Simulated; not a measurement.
**TaRu: zone-centre modes**

All numbers below come from DFT PBEsol, scalar-relativistic, plane waves, PAW. Plane waves to 420 eV; Γ-centred k mesh 14×14×12; Fermi-Dirac smearing of 0.15 eV. No spin polarisation. Phonons by linear response, acoustic sum rule imposed.

Relaxed structure:
```
CELL_PARAMETERS angstrom
3.02808 0.00000 0.00000
0.00000 3.02808 0.00000
0.00000 0.00000 3.38157
ATOMIC_POSITIONS crystal
Ta 0.50000 0.50000 0.50000
Ru 0.00000 0.00000 0.00000
```

In a metal, frequencies and elastic constants depend on the k mesh and the smearing, soft modes and shear constants most. Spin–orbit coupling is left out, which can shift energies with elements as heavy as these.

Optical modes at Γ; i marks an imaginary frequency:
| frequency (cm⁻¹) | degeneracy |
| --- | --- |
| 151 | 1 |
| 154 | 2 |

All 3 optical modes at Γ are real: no displacement of atoms at fixed cell lowers the energy to second order. Strains and modes at other wave vectors aren't tested by this run.

Run time: a run of the PBEsol phonon calculation behind this took 35 s of wall time on one thread of AMD EPYC 9R45 (Zen 5), with a peak memory of 1.1 GiB. The host was shared, so the time is rough. The program was a development build.
